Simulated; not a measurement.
# YOF: consecutive steps of a trajectory

All numbers below come from DFT PBE, scalar-relativistic, plane waves, PAW. The runs took a 420 eV cutoff, a shifted (0.5, 0.5, 0.5 steps) 2×2×2 mesh and Fermi–Dirac smearing (0.22 eV). The mesh is coarse. No spin polarisation.

18 atoms, starting at 1.10 times the perfect crystal's volume (space group R-3m, the cell as given, not relaxed at this level); Nosé–Hoover thermostat at 2600 K, fixed cell; 51 steps of 2 fs. The run is short and not equilibrated.

Positions in Å, velocities in 0.01 Å/fs, forces in eV/Å; dE is the potential energy from the first frame shown.

```xyz
18
Lattice="0.0000 6.7889 0.0000 5.8793 3.3944 0.0000 0.0000 2.2630 -6.4999" Properties=species:S:1:pos:R:3:v100:R:3:forces:R:3 pbc="T T T" time_fs=34.00 dE_eV=0.0000 T_K=901
Y     0.0168    2.2032   -1.9745    0.0892   -0.2584   -0.5928    0.9785   -0.6201   -0.3748
Y     2.0789    5.6846   -1.6166    0.0984   -0.0348    0.1094   -1.2583   -0.5375   -3.0094
Y     3.9730    9.0337   -1.6784    0.1725    0.1643    0.1300    0.0709    1.3076   -0.6449
Y     0.0666    6.7419   -4.9096    0.0982    0.1621   -0.2271   -0.9277    2.1051    2.2879
Y     1.7459    3.6351   -4.8064   -0.5492    0.7123    0.0588    0.8516   -0.1345    1.9587
Y     3.8705    6.7668   -4.6205   -0.1424    0.0426    0.2782    0.3404    0.7926   -0.4681
O     0.0413    2.4507   -4.5184    0.3283   -0.9987   -0.1735   -0.4268   -1.6971    0.7620
O     1.6650    5.7525   -3.8971   -0.3912    0.1161   -0.9980    0.9994    0.0115   -1.4198
O     4.0557    8.9459   -3.6923    0.0101   -0.3519    0.8848    0.2891   -0.6522   -2.3319
O    -0.0194    6.8380   -2.0155   -0.2056   -0.7376   -0.2093    0.6561   -0.2476   -0.4779
O     1.9847    3.1802   -2.5919    0.8218    0.4210   -1.3065   -0.4139    1.1200    0.7827
O     3.9497    6.2828   -2.5864    0.7180    0.0640   -0.5712   -0.4041    0.7087    1.7504
F    -0.2167    4.8213   -5.4379   -0.1203   -0.8557   -0.7353    0.2904   -2.1511   -1.8097
F     2.1685    7.7526   -6.0418    0.0354   -0.3039    1.2722   -0.8954    0.2537    2.2545
F     3.8125    4.4489   -5.6284   -0.4493   -0.4890    0.1592    0.0845   -0.2513    0.0366
F     0.0831    4.2548   -0.8272   -0.3708   -0.3731    0.3898   -0.3840    0.5404    0.5050
F     1.9359    8.0450   -0.7280    0.6941    0.1453    1.1327    0.4871   -0.3898    0.5573
F     4.0763    4.4718   -0.5062    0.2234   -0.5586    0.9200   -0.3378   -0.1584   -0.3586
18
Lattice="0.0000 6.7889 0.0000 5.8793 3.3944 0.0000 0.0000 2.2630 -6.4999" Properties=species:S:1:pos:R:3:v100:R:3:forces:R:3 pbc="T T T" time_fs=36.00 dE_eV=-0.1038 T_K=954
Y     0.0188    2.1979   -1.9864    0.1120   -0.2728   -0.6022    1.0959   -0.6316   -0.3233
Y     2.0806    5.6838   -1.6151    0.0720   -0.0468    0.0467   -1.2038   -0.5529   -2.7902
Y     3.9765    9.0373   -1.6760    0.1743    0.1925    0.1180    0.0516    1.2461   -0.4875
Y     0.0683    6.7456   -4.9136    0.0768    0.2058   -0.1798   -1.0707    1.8759    2.1226
Y     1.7351    3.6494   -4.8048   -0.5322    0.7104    0.0997    0.8717   -0.2367    1.7881
Y     3.8678    6.7679   -4.6151   -0.1349    0.0603    0.2667    0.3961    0.8256   -0.6712
O     0.0474    2.4287   -4.5210    0.2742   -1.2042   -0.0779   -0.4845   -1.6547    0.8282
O     1.6584    5.7549   -3.9188   -0.2635    0.1196   -1.1528    1.1355    0.0412   -1.0940
O     4.0563    8.9380   -3.6774    0.0520   -0.4375    0.5942    0.4046   -0.7477   -2.5235
O    -0.0227    6.8229   -2.0203   -0.1158   -0.7584   -0.2630    0.8402   -0.0598   -0.4009
O     2.0007    3.1900   -2.6171    0.7623    0.5574   -1.1996   -0.6126    1.1168    1.0522
O     3.9636    6.2849   -2.5957    0.6584    0.1391   -0.3455   -0.6192    0.5303    2.0149
F    -0.2188    4.8019   -5.4545   -0.0915   -1.0592   -0.9119    0.2821   -1.7985   -1.6191
F     2.1683    7.7467   -6.0140   -0.0560   -0.2777    1.4815   -0.9053    0.2804    1.7843
F     3.8036    4.4388   -5.6252   -0.4393   -0.5149    0.1659    0.1393   -0.2285    0.0857
F     0.0753    4.2479   -0.8189   -0.4067   -0.3197    0.4379   -0.3005    0.5308    0.4190
F     1.9503    8.0475   -0.7047    0.7392    0.1047    1.1807    0.3584   -0.4170    0.3174
F     4.0804    4.4605   -0.4882    0.1877   -0.5744    0.8790   -0.3786   -0.1195   -0.5028
18
Lattice="0.0000 6.7889 0.0000 5.8793 3.3944 0.0000 0.0000 2.2630 -6.4999" Properties=species:S:1:pos:R:3:v100:R:3:forces:R:3 pbc="T T T" time_fs=38.00 dE_eV=-0.2245 T_K=1015
Y     0.0213    2.1923   -1.9986    0.1372   -0.2874   -0.6106    1.1831   -0.6299   -0.2601
Y     2.0818    5.6828   -1.6147    0.0466   -0.0592   -0.0111   -1.1549   -0.5752   -2.5371
Y     3.9800    9.0414   -1.6737    0.1758    0.2195    0.1089    0.0301    1.1732   -0.3875
Y     0.0697    6.7501   -4.9167    0.0522    0.2446   -0.1363   -1.2189    1.6265    1.9377
Y     1.7246    3.6636   -4.8024   -0.5149    0.7061    0.1367    0.8755   -0.3706    1.5907
Y     3.8652    6.7693   -4.6099   -0.1262    0.0786    0.2511    0.4413    0.8463   -0.8465
O     0.0523    2.4025   -4.5215    0.2151   -1.4030    0.0264   -0.5097   -1.5708    0.9034
O     1.6545    5.7573   -3.9432   -0.1199    0.1265   -1.2690    1.2562    0.0651   -0.7658
O     4.0578    8.9284   -3.6685    0.1063   -0.5335    0.2865    0.4903   -0.8169   -2.6024
O    -0.0240    6.8076   -2.0260   -0.0050   -0.7578   -0.3082    1.0008    0.1102   -0.3332
O     2.0152    3.2025   -2.6399    0.6818    0.6935   -1.0609   -0.7625    1.1055    1.3103
O     3.9760    6.2884   -2.6002    0.5748    0.1944   -0.0910   -0.8009    0.3785    2.2166
F    -0.2203    4.7789   -5.4744   -0.0626   -1.2269   -1.0694    0.2923   -1.4303   -1.4165
F     2.1663    7.7415   -5.9825   -0.1481   -0.2486    1.6434   -0.9014    0.3095    1.3010
F     3.7950    4.4283   -5.6218   -0.4238   -0.5385    0.1773    0.1933   -0.2029    0.1289
F     0.0668    4.2420   -0.8097   -0.4347   -0.2671    0.4775   -0.2231    0.5241    0.3292
F     1.9655    8.0492   -0.6808    0.7719    0.0612    1.2044    0.2358   -0.4448    0.0724
F     4.0838    4.4488   -0.4711    0.1473   -0.5873    0.8237   -0.4273   -0.0974   -0.6411
18
Lattice="0.0000 6.7889 0.0000 5.8793 3.3944 0.0000 0.0000 2.2630 -6.4999" Properties=species:S:1:pos:R:3:v100:R:3:forces:R:3 pbc="T T T" time_fs=40.00 dE_eV=-0.3592 T_K=1084
Y     0.0243    2.1864   -2.0108    0.1640   -0.3020   -0.6176    1.2390   -0.6147   -0.1870
Y     2.0824    5.6814   -1.6155    0.0221   -0.0722   -0.0634   -1.1090   -0.6009   -2.2752
Y     3.9835    9.0461   -1.6716    0.1769    0.2449    0.1012    0.0092    1.0900   -0.3583
Y     0.0704    6.7554   -4.9191    0.0243    0.2781   -0.0967   -1.3630    1.3764    1.7463
Y     1.7145    3.6776   -4.7993   -0.4978    0.6988    0.1694    0.8691   -0.5345    1.3730
Y     3.8627    6.7710   -4.6050   -0.1167    0.0974    0.2322    0.4756    0.8488   -0.9758
O     0.0560    2.3725   -4.5199    0.1544   -1.5898    0.1406   -0.5065   -1.4375    0.9858
O     1.6536    5.7599   -3.9696    0.0374    0.1359   -1.3468    1.3533    0.0835   -0.4474
O     4.0605    8.9167   -3.6659    0.1692   -0.6363   -0.0242    0.5443   -0.8529   -2.5569
O    -0.0229    6.7926   -2.0326    0.1236   -0.7384   -0.3460    1.1281    0.2556   -0.2742
O     2.0280    3.2177   -2.6596    0.5861    0.8281   -0.8919   -0.8604    1.0816    1.5497
O     3.9866    6.2927   -2.5993    0.4712    0.2336    0.1838   -0.9467    0.2583    2.3371
F    -0.2213    4.7529   -5.4973   -0.0319   -1.3589   -1.2068    0.3161   -1.0766   -1.2105
F     2.1624    7.7368   -5.9483   -0.2394   -0.2164    1.7577   -0.8818    0.3400    0.8318
F     3.7867    4.4173   -5.6181   -0.4029   -0.5596    0.1929    0.2467   -0.1741    0.1651
F     0.0579    4.2372   -0.7998   -0.4554   -0.2149    0.5080   -0.1532    0.5218    0.2380
F     1.9812    8.0500   -0.6566    0.7928    0.0148    1.2036    0.1217   -0.4719   -0.1717
F     4.0863    4.4370   -0.4552    0.1015   -0.5991    0.7548   -0.4824   -0.0929   -0.7697
18
Lattice="0.0000 6.7889 0.0000 5.8793 3.3944 0.0000 0.0000 2.2630 -6.4999" Properties=species:S:1:pos:R:3:v100:R:3:forces:R:3 pbc="T T T" time_fs=42.00 dE_eV=-0.5057 T_K=1159
Y     0.0279    2.1803   -2.0233    0.1918   -0.3162   -0.6231    1.2634   -0.5863   -0.1052
Y     2.0826    5.6799   -1.6173   -0.0014   -0.0859   -0.1104   -1.0638   -0.6274   -2.0216
Y     3.9871    9.0512   -1.6697    0.1775    0.2685    0.0933   -0.0082    0.9971   -0.4003
Y     0.0706    6.7613   -4.9206   -0.0067    0.3065   -0.0611   -1.4937    1.1340    1.5592
Y     1.7047    3.6915   -4.7956   -0.4809    0.6878    0.1974    0.8601   -0.7231    1.1420
Y     3.8605    6.7731   -4.6006   -0.1065    0.1160    0.2111    0.4983    0.8282   -1.0478
O     0.0585    2.3389   -4.5159    0.0953   -1.7582    0.2656   -0.4819   -1.2493    1.0737
O     1.6560    5.7628   -3.9971    0.2050    0.1473   -1.3880    1.4189    0.0971   -0.1488
O     4.0646    8.9029   -3.6695    0.2370   -0.7416   -0.3231    0.5679   -0.8495   -2.3892
O    -0.0191    6.7781   -2.0399    0.2656   -0.7033   -0.3774    1.2133    0.3721   -0.2233
O     2.0387    3.2356   -2.6756    0.4815    0.9595   -0.6952   -0.9079    1.0413    1.7622
O     3.9949    6.2977   -2.5928    0.3521    0.2605    0.4686   -1.0546    0.1718    2.3643
F    -0.2216    4.7245   -5.5227    0.0019   -1.4574   -1.3243    0.3493   -0.7584   -1.0077
F     2.1567    7.7328   -5.9122   -0.3282   -0.1810    1.8268   -0.8452    0.3719    0.3946
F     3.7788    4.4059   -5.6141   -0.3766   -0.5779    0.2119    0.3004   -0.1421    0.1939
F     0.0486    4.2334   -0.7893   -0.4696   -0.1624    0.5296   -0.0915    0.5251    0.1480
F     1.9972    8.0498   -0.6326    0.8029   -0.0344    1.1787    0.0172   -0.4968   -0.4091
F     4.0879    4.4249   -0.4409    0.0498   -0.6115    0.6735   -0.5420   -0.1060   -0.8851
18
Lattice="0.0000 6.7889 0.0000 5.8793 3.3944 0.0000 0.0000 2.2630 -6.4999" Properties=species:S:1:pos:R:3:v100:R:3:forces:R:3 pbc="T T T" time_fs=44.00 dE_eV=-0.6603 T_K=1239
Y     0.0320    2.1738   -2.0358    0.2200   -0.3298   -0.6270    1.2567   -0.5453   -0.0147
Y     2.0824    5.6780   -1.6199   -0.0240   -0.1001   -0.1523   -1.0172   -0.6536   -1.7859
Y     3.9906    9.0568   -1.6679    0.1780    0.2902    0.0839   -0.0194    0.8950   -0.5012
Y     0.0702    6.7676   -4.9215   -0.0404    0.3298   -0.0294   -1.6016    0.8966    1.3840
Y     1.6953    3.7051   -4.7914   -0.4642    0.6727    0.2205    0.8567   -0.9274    0.9056
Y     3.8585    6.7756   -4.5966   -0.0960    0.1339    0.1890    0.5085    0.7809   -1.0605
O     0.0598    2.3022   -4.5093    0.0397   -1.9014    0.4020   -0.4438   -1.0026    1.1649
O     1.6618    5.7658   -4.0251    0.3790    0.1602   -1.3952    1.4465    0.1066    0.1223
O     4.0700    8.8870   -3.6788    0.3064   -0.8444   -0.5966    0.5652   -0.8019   -2.1151
O    -0.0123    6.7644   -2.0477    0.4155   -0.6560   -0.4033    1.2498    0.4585   -0.1798
O     2.0472    3.2561   -2.6874    0.3736    1.0857   -0.4743   -0.9105    0.9822    1.9394
O     4.0007    6.3031   -2.5806    0.2220    0.2791    0.7520   -1.1222    0.1182    2.2953
F    -0.2212    4.6946   -5.5503    0.0395   -1.5268   -1.4224    0.3887   -0.4877   -0.8130
F     2.1492    7.7295   -5.8752   -0.4128   -0.1421    1.8543   -0.7917    0.4064   -0.0004
F     3.7716    4.3942   -5.6096   -0.3448   -0.5929    0.2336    0.3548   -0.1072    0.2160
F     0.0391    4.2307   -0.7786   -0.4781   -0.1092    0.5424   -0.0387    0.5345    0.0617
F     2.0133    8.0486   -0.6094    0.8031   -0.0862    1.1304   -0.0776   -0.5176   -0.6341
F     4.0883    4.4125   -0.4283   -0.0083   -0.6263    0.5811   -0.6041   -0.1356   -0.9844
18
Lattice="0.0000 6.7889 0.0000 5.8793 3.3944 0.0000 0.0000 2.2630 -6.4999" Properties=species:S:1:pos:R:3:v100:R:3:forces:R:3 pbc="T T T" time_fs=46.00 dE_eV=-0.8166 T_K=1321
Y     0.0367    2.1671   -2.0483    0.2479   -0.3425   -0.6289    1.2196   -0.4924    0.0858
Y     2.0817    5.6759   -1.6234   -0.0457   -0.1151   -0.1894   -0.9681   -0.6792   -1.5711
Y     3.9942    9.0628   -1.6663    0.1783    0.3096    0.0719   -0.0226    0.7833   -0.6392
Y     0.0690    6.7745   -4.9218   -0.0762    0.3481   -0.0011   -1.6790    0.6536    1.2247
Y     1.6862    3.7184   -4.7868   -0.4474    0.6531    0.2386    0.8660   -1.1361    0.6721
Y     3.8566    6.7785   -4.5930   -0.0854    0.1507    0.1671    0.5041    0.7049   -1.0220
O     0.0601    2.2629   -4.4998   -0.0111   -2.0123    0.5501   -0.4003   -0.6962    1.2570
O     1.6711    5.7692   -4.0529    0.5545    0.1741   -1.3720    1.4306    0.1120    0.3602
O     4.0768    8.8691   -3.6933    0.3747   -0.9392   -0.8334    0.5425   -0.7069   -1.7602
O    -0.0025    6.7518   -2.0560    0.5674   -0.5999   -0.4245    1.2335    0.5158   -0.1435
O     2.0536    3.2791   -2.6945    0.2672    1.2043   -0.2339   -0.8770    0.9034    2.0722
O     4.0038    6.3089   -2.5628    0.0859    0.2931    1.0231   -1.1458    0.0940    2.1361
F    -0.2200    4.6635   -5.5796    0.0814   -1.5718   -1.5019    0.4320   -0.2686   -0.6296
F     2.1402    7.7271   -5.8380   -0.4916   -0.0994    1.8445   -0.7220    0.4449   -0.3496
F     3.7651    4.3822   -5.6047   -0.3073   -0.6045    0.2575    0.4103   -0.0701    0.2326
F     0.0295    4.2291   -0.7677   -0.4819   -0.0544    0.5469    0.0051    0.5500   -0.0185
F     2.0294    8.0464   -0.5874    0.7943   -0.1400    1.0601   -0.1629   -0.5327   -0.8414
F     4.0875    4.3998   -0.4176   -0.0730   -0.6450    0.4793   -0.6660   -0.1797   -1.0657
```

What is the next frame?

```xyz
18
Lattice="0.0000 6.7889 0.0000 5.8793 3.3944 0.0000 0.0000 2.2630 -6.4999" Properties=species:S:1:pos:R:3:v100:R:3:forces:R:3 pbc="T T T" time_fs=48.00 dE_eV=-0.9658 T_K=1401
Y     0.0419    2.1601   -2.0609    0.2748   -0.3540   -0.6286    1.1531   -0.4283    0.1988
Y     2.0806    5.6734   -1.6275   -0.0664   -0.1306   -0.2223   -0.9162   -0.7046   -1.3757
Y     3.9978    9.0692   -1.6650    0.1786    0.3268    0.0567   -0.0173    0.6625   -0.7887
Y     0.0671    6.7816   -4.9215   -0.1135    0.3610    0.0240   -1.7199    0.3899    1.0814
Y     1.6774    3.7313   -4.7819   -0.4303    0.6291    0.2519    0.8935   -1.3367    0.4493
Y     3.8550    6.7817   -4.5899   -0.0751    0.1655    0.1465    0.4835    0.5990   -0.9477
O     0.0594    2.2217   -4.4873   -0.0570   -2.0834    0.7100   -0.3579   -0.3301    1.3472
O     1.6840    5.7728   -4.0800    0.7262    0.1884   -1.3225    1.3682    0.1118    0.5622
O     4.0850    8.8494   -3.7122    0.4399   -1.0202   -1.0254    0.5077   -0.5634   -1.3543
O     0.0104    6.7404   -2.0647    0.7148   -0.5383   -0.4420    1.1634    0.5478   -0.1142
O     2.0579    3.3043   -2.6967    0.1659    1.3130    0.0204   -0.8178    0.8048    2.1518
O     4.0041    6.3149   -2.5397   -0.0508    0.3058    1.2717   -1.1212    0.0939    1.9002
F    -0.2179    4.6317   -5.6103    0.1280   -1.5976   -1.5641    0.4771   -0.0998   -0.4594
F     2.1296    7.7256   -5.8014   -0.5631   -0.0523    1.8018   -0.6378    0.4893   -0.6528
F     3.7593    4.3700   -5.5993   -0.2641   -0.6124    0.2830    0.4665   -0.0323    0.2452
F     0.0198    4.2285   -0.7567   -0.4818    0.0024    0.5439    0.0397    0.5712   -0.0905
F     2.0451    8.0430   -0.5670    0.7774   -0.1953    0.9699   -0.2393   -0.5401   -1.0256
F     4.0854    4.3867   -0.4091   -0.1442   -0.6691    0.3698   -0.7252   -0.2351   -1.1271
```

Cost: 1 run of about 6.5 core-minutes (earlier runs that led there not counted), on Arm Neoverse V2 (shared hosts).